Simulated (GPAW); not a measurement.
# GeSe (Pnma) in GPAW: further runs

Runs on GeSe. Level: PBE. Tasks: single point.

All numbers are computed with GPAW 26.7.0; they aren't measurements. Logs are shortened: lines on timing, memory, paths and dates and some standing lists are left out, and cuts for length are marked. The log counts tension as positive stress, the text compression.

## 1. The crystal as given

It takes space group Pnma (No. 62, orthorhombic). The conventional cell has a = 10.790 Å, b = 3.820 Å, c = 4.380 Å, α = 90.00°, β = 90.00°, γ = 90.00°. Se (site symmetry m) is surrounded by 3 Ge at 2.54 to 2.58 Å. Ge (site symmetry m) is surrounded by 3 Se at 2.54 to 2.58 Å.

## 2. Single point, PBE

run.py reads:

```python
from ase import Atoms
from ase.dft.bandgap import bandgap
from ase.io import write
from ase.units import GPa
from gpaw import GPAW, PW

atoms = Atoms(['Se', 'Se', 'Se', 'Se', 'Ge', 'Ge', 'Ge', 'Ge'],
              cell=[[10.79, 0.0, 0.0],
                    [0.0, 3.82, 0.0],
                    [0.0, 0.0, 4.38]],
              scaled_positions=[[0.148, 0.25, 0.503],
                                [0.648, 0.25, 0.997],
                                [0.352, 0.75, 0.003],
                                [0.852, 0.75, 0.497],
                                [0.879, 0.25, 0.106],
                                [0.379, 0.25, 0.394],
                                [0.621, 0.75, 0.606],
                                [0.121, 0.75, 0.894]],
              pbc=True)

calc = GPAW(mode=PW(1200),
            xc='PBE',
            kpts={'size': (2, 4, 4), 'gamma': True},
            occupations={'name': 'fermi-dirac', 'width': 0.05},
            nbands=37,
            convergence={'density': 1e-05, 'energy': 1e-05},
            maxiter=80,
            txt='gpaw.txt')
atoms.calc = calc
energy = atoms.get_potential_energy()
forces = atoms.get_forces()
stress = atoms.get_stress()
calc.write('gs.gpw')
write('result.traj', atoms)
print(f'Energy: {energy:.6f} eV')
print('Forces (eV/A):')
print(forces.round(4))
print('Stress (GPa):', (stress / GPa).round(3))
print('Fermi level:', round(calc.get_fermi_level(), 4), 'eV')
print(f'Gap: {bandgap(calc)[0]:.4f} eV, direct: {bandgap(calc, direct=True)[0]:.4f} eV')
```

Potentials or basis: GPAW PAW data sets (gpaw-data 1.2.1), pw.

Launch:

```console
$ OMP_NUM_THREADS=1 python run.py
```

gpaw.txt:

```text
__  _  _
 | _ |_)|_||  |
 |__||  | ||/\| - 26.7.0

Input parameters:
  mode=PW(ecut=1200.0),
  convergence={'density': 1e-05, 'energy': 1e-05},
  kpts=MonkhorstPack(size=(2, 4, 4), gamma=True),
  maxiter=80,
  nbands=37,
  occupations=Occupations(name='fermi-dirac', width=0.05),
  xc=XC(name='PBE')

Diagonalizing LCAO Hamiltonian
Converting LCAO to pw mode
   .--------------------------.
  /|  Ge                      |
 * |               Se         |
 | |                      Se  |
 | | Se                       |
 | .--------Ge----------------.
 |/                      Ge  /
 *--------------------------*

Atoms  # Å, Bohr magnetons
|   | symbol |        x |        y |        z |    initial magnetic moments |
|---|--------|----------|----------|----------|-----------------------------|
| 0 |     Se | 1.596920 | 0.955000 | 2.203140 | ( 0.0000,  0.0000,  0.0000) |
| 1 |     Se | 6.991920 | 0.955000 | 4.366860 | ( 0.0000,  0.0000,  0.0000) |
| 2 |     Se | 3.798080 | 2.865000 | 0.013140 | ( 0.0000,  0.0000,  0.0000) |
| 3 |     Se | 9.193080 | 2.865000 | 2.176860 | ( 0.0000,  0.0000,  0.0000) |
| 4 |     Ge | 9.484410 | 0.955000 | 0.464280 | ( 0.0000,  0.0000,  0.0000) |
| 5 |     Ge | 4.089410 | 0.955000 | 1.725720 | ( 0.0000,  0.0000,  0.0000) |
| 6 |     Ge | 6.700590 | 2.865000 | 2.654280 | ( 0.0000,  0.0000,  0.0000) |
| 7 |     Ge | 1.305590 | 2.865000 | 3.915720 | ( 0.0000,  0.0000,  0.0000) |

Unit cell  # Å
| periodic |         x |        y |        z |   lengths |    angles |
|----------|-----------|----------|----------|-----------|-----------|
|      yes | 10.790000 | 0.000000 | 0.000000 | 10.790000 | 90.000000 |
|      yes |  0.000000 | 3.820000 | 0.000000 |  3.820000 | 90.000000 |
|      yes |  0.000000 | 0.000000 | 4.380000 |  4.380000 | 90.000000 |

Number of symmetries: 2
Symmetry operations  # r_c * U_cc + t_c -> r_c
|   | kind |            matrix            |
|---|------|------------------------------|
| 0 |  E   |  1, 0, 0,  0, 1, 0,  0, 0, 1 |
| 1 |  i   | -1, 0, 0,  0,-1, 0,  0, 0,-1 |

BZ-sampling:
  Number of BZ points: 32
  Number of IBZ points: 20

  Monkhorst-Pack size: [2, 4, 4]
  Monkhorst-Pack shift: [0.25, 0.125, 0.125]

K-points  # in reciprocal-cell coordinates
|     |                                coordinates |     weight |
|-----|--------------------------------------------|------------|
|   0 | (  0.00000000,   0.00000000,   0.00000000) | 0.03125000 |
|   1 | (  0.00000000,   0.00000000,   0.25000000) | 0.06250000 |
|   2 | (  0.00000000,   0.00000000,   0.50000000) | 0.03125000 |
|   3 | (  0.00000000,   0.25000000,  -0.25000000) | 0.06250000 |
|   4 | (  0.00000000,   0.25000000,   0.00000000) | 0.06250000 |
|   5 | (  0.00000000,   0.25000000,   0.25000000) | 0.06250000 |
|   6 | (  0.00000000,   0.25000000,   0.50000000) | 0.06250000 |
|   7 | (  0.00000000,   0.50000000,   0.00000000) | 0.03125000 |
|   8 | (  0.00000000,   0.50000000,   0.25000000) | 0.06250000 |
|   9 | (  0.00000000,   0.50000000,   0.50000000) | 0.03125000 |
| ... |                                            |            |
|  19 | (  0.50000000,   0.50000000,   0.50000000) | 0.03125000 |

Plane wave coefficients: 17064
Cutoff: 1200.0 eV

Spin-components: 1 (collinear spins)
Bands:           37
Projectors:      40
Spin-degeneracy: 2
Datatype:        complex128

Parallelization:
  kpt:    1
  domain: 1
  band:   1

Density:
  Valence electrons: 40.0
  Components: 1
  Grid points: [90 32 35]
  Charge: 0.0  # |e|

Potential:
  Grid points: [90 32 35]

species:
  Se:
    name:    Selenium
    Z:       34.0
    valence: 6
    core:    28
    charge:  0.0  # [|e|]
    compensation charges:
      type: gauss
      rc: 0.27  # [Å]
      lmax: 2
    cutoffs:
      filter: 1.77  # [Å]
      core: 2.67  # [Å]
    projectors
    | kind |    occ | energy [eV] | rcut [Å] |
    |------|--------|-------------|----------|
    |   4s |  2.000 |     -17.277 |    0.847 |
    |   4p |  4.000 |      -6.512 |    1.005 |
    |    s |        |       9.935 |    0.847 |
    |    p |        |      20.699 |    1.005 |
    |    d |        |       0.000 |    0.847 |

    Using partial waves for Se as LCAO basis

  Ge:
    name:    Germanium
    Z:       32.0
    valence: 4
    core:    28
    charge:  0.0  # [|e|]
    compensation charges:
      type: gauss
      rc: 0.32  # [Å]
      lmax: 2
    cutoffs:
      filter: 1.77  # [Å]
      core: 3.42  # [Å]
    projectors
    | kind |    occ | energy [eV] | rcut [Å] |
    |------|--------|-------------|----------|
    |   4s |  2.000 |     -11.726 |    1.005 |
    |   4p |  2.000 |      -3.896 |    1.005 |
    |    s |        |      15.485 |    1.005 |
    |    p |        |      23.315 |    1.005 |
    |    d |        |       0.000 |    1.005 |

    Using partial waves for Ge as LCAO basis

Reference energy: -492804.679932  # eV

eigensolver:
  PPCG
  Converge bands: occupied
  niter=2

density mixing:
  MSR1-Mixer
  Pratt-step length: 0.05
  Maximum mixing coefficient: 0.75
  Old densities: 10
  SVD Regularization: 0.005
  Good broyden scale: 1.0
  Trust region scale: 1.0
  Backstep threshold: 4.0
  History deletion threshold: 6.0
  Fourier metric: weight=20.0, sigma=0.015

occupation numbers:
  Fermi-Dirac:
    width: 0.0500  # eV

poisson solver:
  ecut: 9600.0  # eV

xc functional:
  name: PBE with 2 nearest neighbor stencil

convergence criteria:
- Maximum integral of absolute [dens]ity change: 1e-05 electrons / valence electron
- Maximum [total energy] change in last 3 cyles: 1e-05 eV / valence electron
- Maximum integral of absolute [eigenst]ate change: 4e-08 eV^2 / valence electron
maximum number of iterations: 80

SCF iterations
|iter     | |      energy | eigst |  dens |
|---------|-|-------------|-------|-------|
|iter:   1| |  -33.944609 | +0.29 |       |
|iter:   2| |  -34.007888 | -1.95 | -1.11 |
|iter:   3| |  -33.815169 | -2.46 | -1.15 |
|iter:   4| |  -33.809309 | -2.88 | -1.62 |
|iter:   5| |  -33.804032 | -3.32 | -1.97 |
|iter:   6| |  -33.783668 | -3.95 | -2.07 |
|iter:   7| |  -33.783631 | -5.25 | -2.67 |
|iter:   8| |  -33.783640c| -6.33 | -3.27 |
|iter:   9| |  -33.783642c| -7.48c| -3.81 |
|iter:  10| |  -33.783642c| -7.57c| -4.42 |
|iter:  11| |  -33.783642c| -8.44c| -5.18c|

Converged in 11 steps
Energy contributions relative to reference atoms: (reference = -492804.679932)

Energy contributions:
  Kinetic:          65.475357
  Coulomb:         -63.599356
  Zero:             -0.064068
  External:          0.000000
  Xc:              -35.595554
  Entropy:          -0.000042
  Spinorbit:         0.000000
  ----------------------------
  Free energy:     -33.783663
  Extrapolated:    -33.783642

dipole moment: (0.001499, 0.000531, 0.000608)  # |e|*Ang

Fermi level: 6.403
Eigenvalues  # (at kpt = [0.000, 0.000, 0.000])
| band index |      eig [eV] | occ [0-2] |
|------------|---------------|-----------|
|          0 |        -8.520 |     2.000 |
|        ... |               |           |
|         12 |         2.700 |     2.000 |
|         13 |         3.160 |     2.000 |
|         14 |         4.068 |     2.000 |
|         15 |         4.245 |     2.000 |
|         16 |         4.782 |     2.000 |
|         17 |         5.024 |     2.000 |
|         18 |         5.302 |     2.000 |
|         19 |         6.038 |     1.999 |
|         20 |         6.760 |     0.002 |
|         21 |         8.770 |     0.000 |
|         22 |         8.857 |     0.000 |
|         23 |         8.882 |     0.000 |
|         24 |         9.176 |     0.000 |
|         25 |         9.588 |     0.000 |
|         26 |         9.607 |     0.000 |
|         27 |        10.395 |     0.000 |
|        ... |               |           |
|         36 |        13.825 |     0.000 |

Gap: 0.722 eV
Transition (v -> c):
  (s=0, k=0, n=19, [0.00, 0.00, 0.00]) -> (s=0, k=0, n=20, [0.00, 0.00, 0.00])
No difference between direct/indirect transitions

Forces  # eV/Ang
|        x |        y |        z |
|----------|----------|----------|
| -0.25067 | -0.00001 | -0.01996 |  # Se   0
| -0.25063 |  0.00000 |  0.01997 |  # Se   1
|  0.25063 | -0.00000 | -0.01997 |  # Se   2
|  0.25067 |  0.00001 |  0.01996 |  # Se   3
|  0.17566 | -0.00001 | -0.02889 |  # Ge   4
|  0.17567 | -0.00000 |  0.02884 |  # Ge   5
| -0.17567 |  0.00000 | -0.02884 |  # Ge   6
| -0.17566 |  0.00001 |  0.02889 |  # Ge   7

Stress tensor  # eV/Ang^3
|         x |         y |         z |
|-----------|-----------|-----------|
| -0.024932 |  0.000000 | -0.000000 |
|  0.000000 | -0.022019 | -0.000000 |
| -0.000000 | -0.000000 | -0.011840 |

# Writing to gs.gpw (mode='')
```

It took 86 s on 1 thread of AMD EPYC 9R45 (Zen 5), shared host; peak memory 0.63 GiB.

What came out:

```
Free energy            : -33.7837 eV
Pressure               : 3.1 GPa
Largest force          : 0.251 eV/Å
Band gap on the k mesh : 0.72 eV, direct
```

Forces in eV/Å, atoms in the order of the input:
```
Se  -0.251  0.000 -0.020
Se  -0.251  0.000  0.020
Se   0.251  0.000 -0.020
Se   0.251  0.000  0.020
Ge   0.176  0.000 -0.029
Ge   0.176  0.000  0.029
Ge  -0.176  0.000 -0.029
Ge  -0.176  0.000  0.029
```

Caveat: the k mesh is coarse. A k mesh can miss the band edges.

## 3. Single point, PBE

run.py reads:

```python
from ase.dft.bandgap import bandgap
from ase.io import read, write
from ase.units import GPa
from gpaw import GPAW, PW

atoms = read('POSCAR')

calc = GPAW(mode=PW(700),
            xc='PBE',
            kpts={'size': (2, 4, 4), 'gamma': True},
            occupations={'name': 'fermi-dirac', 'width': 0.05},
            nbands=37,
            convergence={'density': 1e-05, 'energy': 1e-05},
            maxiter=75,
            txt='gpaw.txt')
atoms.calc = calc
energy = atoms.get_potential_energy()
forces = atoms.get_forces()
stress = atoms.get_stress()
calc.write('gs.gpw')
write('result.traj', atoms)
print(f'Energy: {energy:.6f} eV')
print('Forces (eV/A):')
print(forces.round(4))
print('Stress (GPa):', (stress / GPa).round(3))
print('Fermi level:', round(calc.get_fermi_level(), 4), 'eV')
print(f'Gap: {bandgap(calc)[0]:.4f} eV, direct: {bandgap(calc, direct=True)[0]:.4f} eV')
```

POSCAR reads:

```
GeSe
1.0
   10.7900000000      0.0000000000      0.0000000000
    0.0000000000      3.8200000000      0.0000000000
    0.0000000000      0.0000000000      4.3800000000
Se Ge
4 4
Direct
    0.1480000000      0.2500000000      0.5030000000
    0.6480000000      0.2500000000      0.9970000000
    0.3520000000      0.7500000000      0.0030000000
    0.8520000000      0.7500000000      0.4970000000
    0.8790000000      0.2500000000      0.1060000000
    0.3790000000      0.2500000000      0.3940000000
    0.6210000000      0.7500000000      0.6060000000
    0.1210000000      0.7500000000      0.8940000000
```

Potentials or basis: GPAW PAW data sets (gpaw-data 1.2.1), pw.

Launch:

```console
$ OMP_NUM_THREADS=1 python run.py
```

Wall time 40 s (1 thread of AMD EPYC 9R45 (Zen 5), shared host); peak memory 0.35 GiB.

The run converged. Its results:

```yaml
Free_energy: -33.7762 eV
Pressure: 3.1 GPa
Largest_force: 0.252 eV/Å
Band_gap_on_the_k_mesh: 0.72 eV, direct
```

Forces in eV/Å, atoms in the order of the input:
```
Se  -0.251  0.000 -0.020
Se  -0.251  0.000  0.020
Se   0.251  0.000 -0.020
Se   0.251  0.000  0.020
Ge   0.176  0.000 -0.029
Ge   0.176  0.000  0.029
Ge  -0.176  0.000 -0.029
Ge  -0.176  0.000  0.029
```

Stress tensor (GPa, compression positive):
```
3.98 0.00 0.00
0.00 3.51 0.00
0.00 0.00 1.88
```

Levels at points of the mesh, in eV from the valence-band top:
| k point | band 17 | band 18 | band 19 | band 20 | band 21 | band 22 | band 23 | band 24 |
| --- | --- | --- | --- | --- | --- | --- | --- | --- |
| (0.00, 0.00, 0.00) | -1.26 | -1.01 | -0.74 | 0.00 | 0.72 | 2.73 | 2.82 | 2.84 |
| (0.00, 0.00, 0.50) | -0.92 | -0.92 | -0.31 | -0.31 | 1.43 | 1.43 | 2.19 | 2.19 |
| (0.00, 0.50, 0.00) | -1.39 | -1.39 | -1.13 | -1.13 | 1.23 | 1.23 | 1.30 | 1.30 |
| (0.00, 0.50, 0.50) | -2.18 | -2.18 | -1.47 | -1.47 | 3.05 | 3.05 | 3.36 | 3.36 |
| (0.50, 0.00, 0.00) | -1.57 | -1.57 | -0.31 | -0.31 | 2.44 | 2.44 | 2.60 | 2.60 |
| (0.50, 0.00, 0.50) | -0.57 | -0.57 | -0.40 | -0.40 | 1.47 | 1.47 | 2.15 | 2.15 |
| (0.50, 0.50, 0.00) | -1.52 | -1.52 | -1.52 | -1.52 | 1.57 | 1.57 | 1.57 | 1.57 |
| (0.50, 0.50, 0.50) | -1.41 | -1.41 | -1.41 | -1.41 | 2.64 | 2.64 | 2.64 | 2.64 |

Caveat: the k mesh is coarse. A k mesh can miss the band edges.
